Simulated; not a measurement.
EuCo2As2:

```
CELL_PARAMETERS angstrom
-2.01194 2.01194 5.20845
2.01194 -2.01194 5.20845
2.01194 2.01194 -5.20845
ATOMIC_POSITIONS crystal
Eu 0.00000 0.00000 0.00000
As 0.63993 0.63993 0.00000
As 0.36007 0.36007 0.00000
Co 0.25000 0.75000 0.50000
Co 0.75000 0.25000 0.50000
```

The cell is a database's computed one.

```yaml
Program: an electronic-structure code
Task: relaxation of cell and atoms
Functional: PBEsol
Potentials_or_basis: JTH PAW
Cutoff: "1350 eV (not typed: the program's choice for these potentials)"
k_mesh: 9 × 9 × 9
Occupations: fermi-dirac, width 0.05 eV
Spin: collinear spin, ferromagnetic start
Starting_moments: "[7.0, 0.0, 0.0, 2.0, 2.0] μB"
```

At the start: volume 16.87 Å³/atom.

Task: How do energy, volume and symmetry change on relaxing?

Result: It ends after 7 steps and the volume is 15.98 Å³/atom (-5.3 %); space group I4/mmm (No. 139, to 0.05 Å); moment 8.16 μB per cell.

Step by step:
| step | energy change (eV) | largest force (eV/Å) | volume (Å³) |
| --- | --- | --- | --- |
| 1 | 0.0000 | 0.2449 | 84.33 |
| 2 | -0.0723 | 0.1756 | 79.06 |
| 3 | -0.0769 | 0.0074 | 80.14 |
| 4 | -0.0772 | 0.0012 | 79.91 |
| 5 | -0.0765 | 0.0012 | 79.91 |
| 6 | -0.0766 | 0.0001 | 79.89 |
| 7 | -0.0766 | 0.0001 | 79.89 |

Final structure:
```
CELL_PARAMETERS angstrom
-1.97771 1.97771 5.10650
1.97771 -1.97771 5.10650
1.97771 1.97771 -5.10650
ATOMIC_POSITIONS crystal
Eu 0.00000 0.00000 0.00000
As 0.63436 0.63436 0.00000
As 0.36564 0.36564 0.00000
Co 0.25000 0.75000 0.50000
Co 0.75000 0.25000 0.50000
```

Caveat: the plane-wave basis is chosen anew once the cell has moved, so the energies of steps on either side of that aren't comparable; without U or exact exchange the f levels are misplaced, which can close gaps and shift moments and volumes.

The PBEsol cell relaxation behind this (5 atoms in its input) took 10 min of wall time on 2 threads of Intel Xeon 6975P-C (Granite Rapids), with a peak memory of 3.7 GiB. Command: `dft run input.yaml --threads 2 --pin off --max-ram 5632MiB --backend cpu --events-out ev --progress --plain --runs-dir out`. The host was shared with other jobs. The program was a development build.
